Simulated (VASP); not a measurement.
# WS2 (R3m) in VASP: relaxation of cell and atoms with rev-vdW-DF2

Aim: the relaxation of cell and atoms of WS2 with rev-vdW-DF2.

Everything below comes from runs of VASP 6.6.1. Logs are shortened: lines on timing, memory, paths and dates and some standing lists are left out, and cuts for length are marked.

## (1) Starting point

The structure is trigonal, space group R3m (No. 160). Conventional cell: a = 3.173 Å, b = 3.173 Å, c = 18.572 Å, α = 90.00°, β = 90.00°, γ = 120.00°. Around W (site symmetry 3m) lie 6 S at 2.42 Å. S (site symmetry 3m) has 3 W at 2.42 Å as nearest neighbours. S (site symmetry 3m) has 3 W at 2.42 Å as nearest neighbours.

Measurements of this composition are mostly on another form, of space group No. 194.

## (2) Relaxation of cell and atoms, rev-vdW-DF2

INCAR reads:

```
SYSTEM = WS2
PREC     = Accurate       ! precision mode
ENCUT    = 600            ! plane-wave cutoff, eV
EDIFF    = 1E-7           ! SCF threshold, eV
ISMEAR   = 0              ! smearing method
SIGMA    = 0.03           ! smearing width, eV
LREAL    = .FALSE.        ! projectors in reciprocal space
LASPH    = .TRUE.         ! aspherical terms in the spheres
NELM     = 80             ! most SCF steps
ALGO     = Normal         ! electronic algorithm
ISIF     = 3              ! what is computed and relaxed
LWAVE    = .FALSE.        ! write WAVECAR
LCHARG   = .FALSE.        ! write CHGCAR
GGA      = MK             ! functional
LUSE_VDW = .TRUE.       
AGGAC    = 0.0          
PARAM1   = 0.1234       
PARAM2   = 0.711357     
ZAB_VDW  = -1.8867      
IBRION   = 2              ! ionic algorithm
NSW      = 90             ! ionic steps
EDIFFG   = -0.005         ! ionic threshold
KPAR     = 2
```

KPOINTS reads:

```
regular mesh
0
G
  10 10 10
  0 0 0
```

POSCAR reads:

```
WS2                                     
1.0
    1.5863422476      0.9158751237      6.1908058574
   -1.5863422476      0.9158751237      6.1908058574
    0.0000000000     -1.8317502474      6.1908058574
  W               S             
     1     2
Direct
     0.0006663065836964    0.0006663065836964    0.0006663065836956
     0.2491326424353038    0.2491326424353038    0.2491326424353046
     0.4189010509809940    0.4189010509809940    0.4189010509809939
```

Potentials or basis: VASP PAW PBE potentials, release 64 (W_sv, S).

Command:

```bash
$ cat potpaw_PBE.64/W_sv/POTCAR potpaw_PBE.64/S/POTCAR > POTCAR
$ mpirun -np 2 vasp_std > vasp.out
```

OUTCAR:

```text
SYSTEM = WS2
   PREC = Accurate
   ENCUT = 600
   EDIFF = 1E-7
   ISMEAR = 0
   LREAL = .FALSE.
   LASPH = .TRUE.
   NELM = 80
   ISIF = 3
   GGA = MK
   IBRION = 2
   NSW = 90
   EDIFFG = -0.005

 ion  position               nearest neighbor table
   1  0.001  0.001  0.001-   2 2.42   2 2.42   2 2.42   3 2.42   3 2.42   3 2.42
   2  0.249  0.249  0.249-   1 2.42   1 2.42   1 2.42
   3  0.419  0.419  0.419-   1 2.42   1 2.42   1 2.42

  LATTYP: Found a trigonal (rhomboedric) cell.
 ALAT       =     6.4561123079
 COS(alpha) =     0.8792515336

  Lattice vectors:

 A1 = (   1.5863422476,   0.9158751237,   6.1908058574)
 A2 = (  -1.5863422476,   0.9158751237,   6.1908058574)
 A3 = (   0.0000000000,  -1.8317502474,   6.1908058574)

Analysis of symmetry for initial positions (statically):
=====================================================================
 Subroutine PRICEL returns:
 Original cell was already a primitive cell.

 Routine SETGRP: Setting up the symmetry group for a
 trigonal (rhombohedral) supercell.

 Subroutine GETGRP returns: Found  6 space group operations
 (whereof  6 operations were pure point group operations)
 out of a pool of 12 trial point group operations.

The static configuration has the point symmetry C_3v.

Analysis of symmetry for dynamics (positions and initial velocities):
=====================================================================
 Subroutine PRICEL returns:
 Original cell was already a primitive cell.

 Routine SETGRP: Setting up the symmetry group for a
 trigonal (rhombohedral) supercell.

 Subroutine GETGRP returns: Found  6 space group operations
 (whereof  6 operations were pure point group operations)
 out of a pool of 12 trial point group operations.

The dynamic configuration has the point symmetry C_3v.

 Subroutine INISYM returns: Found  6 space group operations
 (whereof  6 operations are pure point group operations),
 and found     1 'primitive' translations

----------------------------------------------------------------------------------------

                                     Primitive cell

  volume of cell :      53.9674

  direct lattice vectors                    reciprocal lattice vectors
     1.586342248  0.915875124  6.190805857     0.315190496  0.181975318  0.053843286
    -1.586342248  0.915875124  6.190805857    -0.315190496  0.181975318  0.053843286
     0.000000000 -1.831750247  6.190805857     0.000000000 -0.363950636  0.053843286

  length of vectors
     6.456112308  6.456112308  6.456112308     0.367911898  0.367911898  0.367911898

  position of ions in fractional coordinates (direct lattice)
     0.000666307  0.000666307  0.000666307
     0.249132642  0.249132642  0.249132642
     0.418901051  0.418901051  0.418901051

  ion indices of the primitive-cell ions
   primitive index   ion index
                 1           1
                 2           2
                 3           3

----------------------------------------------------------------------------------------

 KPOINTS: regular mesh

Automatic generation of k-mesh.
 Grid dimensions read from file:
 generate k-points for:   10   10   10

 Generating k-lattice:

  Cartesian coordinates                     Fractional coordinates (reciprocal lattice)
     0.031519050  0.018197532  0.005384329     0.100000000  0.000000000  0.000000000
    -0.031519050  0.018197532  0.005384329     0.000000000  0.100000000  0.000000000
     0.000000000 -0.036395064  0.005384329     0.000000000  0.000000000  0.100000000

  Length of vectors
     0.036791190  0.036791190  0.036791190

  Shift w.r.t. Gamma in fractional coordinates (k-lattice)
     0.000000000  0.000000000  0.000000000

 Subroutine IBZKPT returns following result:
 ===========================================

 Found    116 irreducible k-points:

 Following reciprocal coordinates:
            Coordinates               Weight
  0.000000  0.000000  0.000000      1.000000
  0.100000 -0.000000  0.000000      6.000000
  0.200000 -0.000000  0.000000      6.000000
  0.300000  0.000000  0.000000      6.000000
  0.400000 -0.000000  0.000000      6.000000
  0.500000  0.000000  0.000000      3.000000
[... 16 lines left out ...]
  0.300000  0.300000  0.000000      6.000000
  0.400000  0.300000 -0.000000     12.000000
 [... further k-points ...]
   k-points           NKPTS =    116   k-points in BZ     NKDIM =    116   number of bands    NBANDS=     17
   number of dos      NEDOS =    301   number of ions     NIONS =      3
   total plane-waves  NPLWV = 157464
   dimension x,y,z NGX =    54 NGY =   54 NGZ =   54
   dimension x,y,z NGXF=   108 NGYF=  108 NGZF=  108
   ions per type =               1   2
   NGX,Y,Z   is equivalent  to a cutoff of  13.91, 13.91, 13.91 a.u.
   NGXF,Y,Z  is equivalent  to a cutoff of  27.81, 27.81, 27.81 a.u.
 SYSTEM =  WS2
   PREC   = accura    normal or accurate (medium, high low for compatibility)
   ISTART =      0    job   : 0-new  1-cont  2-samecut
   ICHARG =      2    charge: 1-file 2-atom 10-const
   ISPIN  =      1    spin polarized calculation?
   LNONCOLLINEAR =      F non collinear calculations
   LSORBIT =      F    spin-orbit coupling
   LASPH  =      T    aspherical Exc in radial PAW
   ENCUT  =  600.0 eV  44.10 Ry    6.64 a.u.  12.89 12.89 12.89*2*pi/ulx,y,z
   NELM   =     80;   NELMIN=  2; NELMDL= -5     # of ELM steps
   EDIFF  = 0.1E-06   stopping-criterion for ELM
   LREAL  =      F    real-space projection
   EDIFFG = -.5E-02   stopping-criterion for IOM
   NSW    =     90    number of steps for IOM
   IBRION =      2    ionic relax: 0-MD 1-quasi-New 2-CG
   NFREE  =      1    steps in history (QN), initial steepest desc. (CG)
   ISIF   =      3    stress and relaxation
   ISYM   =      2    0-nonsym 1-usesym 2-fastsym
   POTIM  = 0.5000    time-step for ionic-motion
   TEBEG  =    0.0;   TEEND  =   0.0 temperature during run
   PSTRESS=    0.0 pullay stress
   NELECT =      26.0000    total number of electrons
   NUPDOWN=      -1.0000    fix difference up-down
   EMIN   =  10.00;   EMAX   =-10.00  energy-range for DOS
   EFERMI =   0.00;   METHOD = LEGACY
   ISMEAR =     0;   SIGMA  =   0.03  broadening in eV -4-tet -1-fermi 0-gaus
   EFERMI_NEDOS =   21; number of points for ismear=-14 and -15
   IALGO  =     38    algorithm
   IMIX   =      4    mixing-type and parameters
     AMIX     =   0.40;   BMIX     =  1.00
     AMIX_MAG =   1.60;   BMIX_MAG =  1.00
  volume/ion in A,a.u.               =      17.99       121.40
  Fermi-wavevector in a.u.,A,eV,Ry     =   1.283380  2.425237 22.409685  1.647065
  Thomas-Fermi vector in A             =   2.415637
   LORBIT       =      0    0 simple, 1 ext, 2 COOP (PROOUT), +10 PAW based schemes
   GGA     = MK    functional components
   LHFCALC =     F    Hartree Fock is set to
   AEXX    =    0.0000 exact exchange contribution
   IVDW_NL    =     1    kernel type
   BPARAM     = 6.3000
   IVDW    =     0    specifies the selected vdW correction
   LEPSILON=     F    determine dielectric tensor
   LRPA    =     F    only Hartree local field effects (RPA)
 conjugate gradient relaxation of ions
 non-spin polarized calculation
 Gauss-broadening in eV      SIGMA  =   0.03
  energy-cutoff  :      600.00
  volume of cell :       53.97
 maximum number of plane-waves:      1822
 NGX is ok and might be reduce to    54
   NGX = 25   NGY = 25   NGZ = 25

--------------------------------------- Ionic step        1  -------------------------------------------

 number of electron      26.0000000 magnetization

 Free energy of the ion-electron system (eV)
  ---------------------------------------------------
  ext. energy  EPLUGINS =         0.00000000
  ---------------------------------------------------
  free energy    TOTEN  =       -18.53579993 eV

  energy without entropy =      -18.53579993  energy(sigma->0) =      -18.53579993

------------------------ aborting loop because EDIFF is reached ----------------------------------------

  FORCE on cell =-STRESS in cart. coord.  units (eV):
  Direction    XX          YY          ZZ          XY          YZ          ZX
  --------------------------------------------------------------------------------------
  -------------------------------------------------------------------------------------
  Total        0.0061155      0.0061155     -0.0141768      0.0000000      0.0000000      0.0000000
  in kB        0.1815549      0.1815549     -0.4208787      0.0000000      0.0000000      0.0000000
  external PRESSURE =      -0.0192563 kB  Pullay stress =       0.0000000 kB
[... 63 lines left out ...]
Total vdW correction in eV:      3.0999811

--------------------------------------- Ionic step        3  -------------------------------------------

 number of electron      26.0000000 magnetization

 Free energy of the ion-electron system (eV)
  ---------------------------------------------------
  ext. energy  EPLUGINS =         0.00000000
  ---------------------------------------------------
  free energy    TOTEN  =       -18.53580320 eV

  energy without entropy =      -18.53580320  energy(sigma->0) =      -18.53580320

 E-fermi :   7.3235     XC(G=0): -10.9833

 val. band max:        7.2033503755   @ k =   0.5000   0.5000   0.5000
 cond. band min:       8.2522032907   @ k =  -0.2000   0.2000   0.0000
 fundamental gap:      1.0488529152
 Fermi energy:         7.3234645201

 k-point     1 :       0.0000    0.0000    0.0000
  band No.  band energies     occupation
      1     -67.4697      2.00000
      2     -31.7006      2.00000
      3     -31.5367      2.00000
      4     -31.5367      2.00000
      5      -8.2804      2.00000
      6      -6.3529      2.00000
[... 9 lines left out ...]
     16       9.6640      0.00000
     17       9.6640      0.00000
[... 443 lines left out ...]
      1     -67.4554      2.00000
      2     -31.8047      2.00000
      3     -31.6489      2.00000
      4     -31.6177      2.00000
      5      -6.5128      2.00000
      6      -5.9300      2.00000
[... 9 lines left out ...]
     16      10.3420      0.00000
     17      11.1908      0.00000

 [... further k-points ...]

------------------------ aborting loop because EDIFF is reached ----------------------------------------

  FORCE on cell =-STRESS in cart. coord.  units (eV):
  Direction    XX          YY          ZZ          XY          YZ          ZX
  --------------------------------------------------------------------------------------
  -------------------------------------------------------------------------------------
  Total        0.0071221      0.0071221      0.0045776      0.0000000      0.0000000      0.0000000
  in kB        0.2114451      0.2114451      0.1359006      0.0000000      0.0000000      0.0000000
  external PRESSURE =       0.1862636 kB  Pullay stress =       0.0000000 kB
[... 18 lines left out ...]
  FREE ENERGIE OF THE ION-ELECTRON SYSTEM (eV)
  ---------------------------------------------------
  free  energy   TOTEN  =       -18.5358031958 eV

  energy  without entropy=      -18.5358031958  energy(sigma->0) =      -18.53580320

Total vdW correction in eV:      3.0999254

 reached required accuracy - stopping structural energy minimisation
```

Run time: 15 min. Hardware: 2 MPI ranks of Intel Xeon 6975P-C (Granite Rapids), shared host; peak memory 1.1 GiB.

Results:

* Free energy: -18.5358 eV
* Energy gained by relaxing: 0.0 meV/atom
* Ionic steps: 3
* Pressure after relaxing: 0.0 GPa
* Band gap on the k mesh: 1.05 eV, indirect (least direct gap 2.20 eV)

Forces in eV/Å, atoms in the order of the input:
```
W    0.000  0.000  0.002
S    0.000  0.000 -0.001
S    0.000  0.000 -0.001
```

Final structure:
```yaml
crystal:
  lattice:
    - [1.58644, 0.91593, 6.18996]
    - [-1.58644, 0.91593, 6.18996]
    - [0.00000, -1.83186, 6.18996]
  atoms:
    - { symbol: W, position: [0.00066, 0.00066, 0.00066] }
    - { symbol: S, position: [0.24915, 0.24915, 0.24915] }
    - { symbol: S, position: [0.41890, 0.41890, 0.41890] }
```

Levels at points of the mesh, in eV from the valence-band top:
```csv
k point,band 9,band 10,band 11,band 12,band 13,band 14,band 15,band 16,band 17
"(0.00, 0.00, 0.00)",-3.43,-2.23,-2.23,-1.50,-1.21,2.21,2.21,2.46,2.46
"(0.50, 0.00, 0.00)",-5.19,-4.05,-2.54,-1.77,-1.66,2.26,2.53,3.60,3.80
"(0.50, 0.50, 0.00)",-4.88,-3.97,-3.13,-1.97,-1.50,2.21,2.68,3.17,4.29
"(0.50, 0.50, 0.50)",-3.44,-3.44,-2.19,-2.19,0.00,2.29,2.29,2.34,2.34
```

Caveat: the PAW data sets were made with another functional, which shifts forces and pressure a little; spin-orbit coupling is left out, which moves the levels of the heavy elements. A k mesh can miss the band edges.
